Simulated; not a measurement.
## Piezoelectric response of HgBr2, calculated with an electronic-structure code

Space group Cmc2_1 (No. 36), 6 atoms in the cell of the first input below: a = 4.086 Å, b = 4.086 Å, c = 12.659 Å, α = 90.00°, β = 90.00°, γ = 112.67°.

The structure is a measured one, not always of the ambient phase, relaxed without spin–orbit coupling to zero pressure (pressure 0.0 GPa with this functional, without spin–orbit coupling). Functional: PBEsol.

Input:

```yaml
crystal:
  lattice:
    - [2.2650572781, -3.4010758189, 0.0]
    - [2.2650572781, 3.4010758189, 0.0]
    - [0.0, 0.0, 12.6588827886]
  atoms:
    - { symbol: Hg, position: [0.8437830962, 0.1562169038, 0.4960839428] }
    - { symbol: Hg, position: [0.1562169038, 0.8437830962, 0.9960839428] }
    - { symbol: Br, position: [0.1229818887, 0.8770181113, 0.3692692693] }
    - { symbol: Br, position: [0.8770181113, 0.1229818887, 0.8692692693] }
    - { symbol: Br, position: [0.4360629934, 0.5639370066, 0.1226467879] }
    - { symbol: Br, position: [0.5639370066, 0.4360629934, 0.6226467879] }
basis:
  ecutwfc: 420
  ecutrho_ratio: 4
kpoints:
  mp_grid: { grid: [8, 8, 4] }
hamiltonian:
  xc: pbesol
scf:
  occupations: { method: fixed }
output:
  forces: true
  stress: true
  eigenvalues: true
  polarization: {}
elastic:
  mode: relaxed_ion
  stencil: two_point
```

```bash
dft run input.yaml --threads 8 --pin off --max-ram 15360MiB --backend cpu --events-out ev --progress --plain --runs-dir out
```

Time: 9.4 min on 8 threads of Arm Neoverse V2 (shared host), peak memory 1.2 GiB.

Elastic constants with relaxed ions (GPa, engineering shears):

```csv
,xx,yy,zz,yz,xz,xy
xx,9.1,8.4,3.0,0.0,0.0,0.0
yy,8.4,25.5,2.9,0.0,0.0,0.0
zz,3.0,2.9,7.6,0.0,0.0,0.0
yz,0.0,0.0,0.0,3.9,0.0,0.0
xz,0.0,0.0,0.0,0.0,1.7,0.0
xy,0.0,0.0,0.0,0.0,0.0,9.9
```

Proper piezoelectric stress tensor e (C/m²):

```
       xx      yy     zz     yz     xz     xy
x   0.000   0.000  0.000  0.000  0.099  0.000
y   0.000   0.000  0.000  0.041  0.000  0.000
z  -0.002  -0.002  0.037  0.000  0.000  0.000
```

Signs follow the polarity of the cell as typed: the inverted crystal has all signs reversed.

**Question.** Which piezoelectric strain constant d is largest in size (symmetry may tie others with it)?

**Answer.** d = e C⁻¹ gives d(x; xz) = 59.1 pC/N. It is large because the crystal is soft to this strain: 1/(C⁻¹) for xz is 1.7 GPa, against 25 GPa for the stiffest diagonal constant.

```json
{"": "x", "xx": "0.0", "yy": "0.0", "zz": "0.0", "yz": "0.0", "xz": "59.1", "xy": "0.0"}
{"": "y", "xx": "0.0", "yy": "0.0", "zz": "0.0", "yz": "10.5", "xz": "0.0", "xy": "0.0"}
{"": "z", "xx": "-2.1", "yy": "0.0", "zz": "5.7", "yz": "0.0", "xz": "0.0", "xy": "0.0"}
```

Caveats: no spin-orbit coupling, which matters for these elements; one direction is soft, so d depends strongly on the cell and, in layered crystals, on dispersion forces that the functional lacks.

The large shear coefficient has two sources of similar weight. Compared with the yz response, the xz response has both a larger piezoelectric stress constant (0.099 against 0.041 C/m²) and a lower stiffness (1.7 against 3.9 GPa), so softness alone does not explain the gap between 59.1 and 10.5 pC/N.

The elastic anisotropy fits a molecular crystal. Mercury(II) forms nearly linear Br–Hg–Br units with two strong covalent bonds. These lie in the yz plane and help stiffen y, while the xz shear can largely be taken up by layers sliding and molecules tilting. Weak contacts between layers probably make this shear easy, though missing dispersion attraction could contribute to the same softness. The modest stress constants are also plausible, since a symmetric linear molecule has no dipole of its own and polarization must come from small distortions and packing.

The response along the polar axis is only 5.7 pC/N, so the crystal favours shear over longitudinal actuation. Efficient energy conversion does not follow from the large d, as that also depends on the dielectric response.
